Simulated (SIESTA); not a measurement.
BaFeO3:

```
Ba Fe O
1.0
     4.02000    0.00000    0.00000
     0.00000    4.02000    0.00000
     0.00000    0.00000    4.02000
Ba Fe O
1 1 3
Cartesian
  0.0000 0.0000 0.0000
  2.0100 2.0100 2.0100
  2.0100 0.0000 2.0100
  0.0000 2.0100 2.0100
  2.0100 2.0100 0.0000
```

Base run:

- Program: SIESTA 5.4.2
- Functional: PBEsol
- Potentials or basis: PseudoDojo 0.4 standard (PBEsol files)
- Basis: DZP (energy shift 0.003 Ry; two zetas on semicore shells; d shell added on Ba)
- Grid cutoff: 800 Ry
- Energy shift: 0.003 Ry
- k mesh: 5 × 5 × 5
- Occupations: fermi-dirac, width 0.05 eV
- Spin: collinear spin, ferromagnetic start
- Starting moments: [0.0, 3.0, 0.0, 0.0, 0.0] μB
- Hubbard terms: Fe d U = 6 eV

Its results: band gap on the k mesh none (metal or under the smearing width); pressure -2.6 GPa; net moment 4.57 μB per cell; site moments Ba -0.04; Fe +4.18; O +0.14 μB.

Problem. After a change of settings the same cell gave: band gap on the k mesh none (metal or under the smearing width); pressure -5.3 GPa; net moment 4.28 μB per cell; site moments Ba -0.02; Fe +3.95; O +0.12 μB. Which change was it?
A. k mesh from 5 × 5 × 5 to 7 × 7 × 7; hubbard terms from Fe d U = 6 eV to none
B. hubbard terms from Fe d U = 6 eV to Fe d U = 4 eV
C. hubbard terms from Fe d U = 6 eV to none
D. hubbard terms from Fe d U = 6 eV to Fe d U = 2 eV

Solution. B.

Caveats: this set's barium file shifts pressures by up to 1 GPa against other sets; short orbitals over semicore shells can move pressures by several GPa; the basis of atomic orbitals isn't converged, which shifts pressures, moduli and gaps; a cell with one magnetic atom can't hold antiferromagnetic order, which such compounds often take.

Timing: 5 timed runs behind this (inputs of 5 atoms) needed 2.8 to 5.9 min of wall time each (median 4.5 min), on one thread of Arm Neoverse V1 or Arm Neoverse V2. Of these: PBEsol band structure, 4 min. Launch command of the longest: `siesta BaFeO3.fdf > BaFeO3.out 2>&1`. The hosts were shared with other jobs.
